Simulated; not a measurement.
# AlInSb2: random displacements

These are results of DFT PBEsol, scalar-relativistic, plane waves, PAW, not measurements. Cutoff 420 eV, Γ-centred 8×8×6 k-points, Gaussian smearing of 0.03 eV. No spin polarisation. Energies are free energies at this smearing, counted from the undisturbed cell; pressure is positive in compression.

Reference structure (as given, not relaxed at this level, and it needn't be the usual structure):

```xyz
4
Lattice="4.5062 0.0000 0.0000 0.0000 4.5062 0.0000 0.0000 0.0000 6.3488" Properties=species:S:1:pos:R:3 pbc="T T T"
Al    0.0000    0.0000    0.0000
In    2.2531    2.2531    3.1744
Sb    0.0000    2.2531    1.4816
Sb    2.2531    0.0000    4.8672
```

The atoms are displaced (Å, in the unstrained cell):

| atom | ux | uy | uz |
| --- | --- | --- | --- |
| Al1 | 0.451 | 0.417 | 0.378 |
| In2 | 0.236 | -0.231 | 0.075 |
| Sb3 | -0.005 | -0.022 | -0.043 |
| Sb4 | -0.682 | -0.163 | -0.411 |

Strain (Voigt, engineering shear): (0.0029, 0.0045, 0.0009, 0.0162, 0.0234, -0.0057).

Problem. What are the energy change, the stress and the forces?

Solution. ΔE = 716.1 meV/atom; stress (xx, yy, zz, yz, xz, xy; compression positive) (0.70, 11.79, 4.85, 5.50, -3.69, -2.12) GPa.
```tsv
atom	Fx (eV/Å)	Fy	Fz
Al1	1.06	-6.13	-3.21
In2	-0.48	0.50	0.14
Sb3	-0.39	6.12	2.49
Sb4	-0.19	-0.49	0.58
```

Cost: 1 run of about 1.2 core-minutes, on Arm Neoverse V1 (shared hosts).